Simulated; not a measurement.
Relaxed bulk TiAl₃:

```yaml
crystal:
  lattice:
    - [-1.91200, 1.91200, 4.28192]
    - [1.91200, -1.91200, 4.28192]
    - [1.91200, 1.91200, -4.28192]
  atoms:
    - { symbol: Ti, position: [0.00000, 0.00000, 0.00000] }
    - { symbol: Al, position: [0.50000, 0.50000, 0.00000] }
    - { symbol: Al, position: [0.75000, 0.25000, 0.50000] }
    - { symbol: Al, position: [0.25000, 0.75000, 0.50000] }
```

Miller indices refer to the conventional cell of I4/mmm (No. 139), a = 3.824 Å, b = 3.824 Å, c = 8.564 Å, α = 90.00°, β = 90.00°, γ = 90.00°.

Theory: DFT r2SCAN, scalar-relativistic, plane waves, PAW. Cutoff 500 eV, Gaussian smearing of 0.10 eV, no spin polarisation. A dipole correction acts along the normal.

The slab isn't stoichiometric, so its surface energy depends on the chemical potentials; it is given with the excess atoms taken from the element's standard state, a limit at which the compound may itself be unstable, so the figure can be too low. The work function read from the bulk's Fermi level differs by 0.19 eV, so the slab's middle doesn't match the bulk reference (too thin, or relaxed to another structure or magnetic state).

A relaxed slab with low-index faces, about a nanometre thick, has these properties:

| Property | Result |
| --- | --- |
| Surface energy with the excess atoms taken from the elements | 1.33 J/m² |
| Work function | 4.23 eV |

**Question.** Which low-index plane was cut, and which atoms end it?

**Answer.** The (001) plane, with Al in the top plane and Al in the bottom one as cut, before relaxation. The planes from bottom to top: Al2, TiAl, Al2, TiAl, Al2, TiAl, Al2.

Timing: 6 of the runs behind this took 4.1 s to 6.3 min of wall time each (median 52 s), on 1 to 4 threads of various AMD EPYC, Arm Neoverse and Intel Xeon processors (where recorded). Of these: r2SCAN single point (2 runs, 4 to 14 atoms), 26 to 78 s each on one thread; r2SCAN cell relaxation (4 atoms), 2.6 min on one thread; r2SCAN relaxation (14 atoms), 6.3 min on one thread. Each time covers all that its run computed. Some hosts were shared, so the times are rough. The program was a development build.
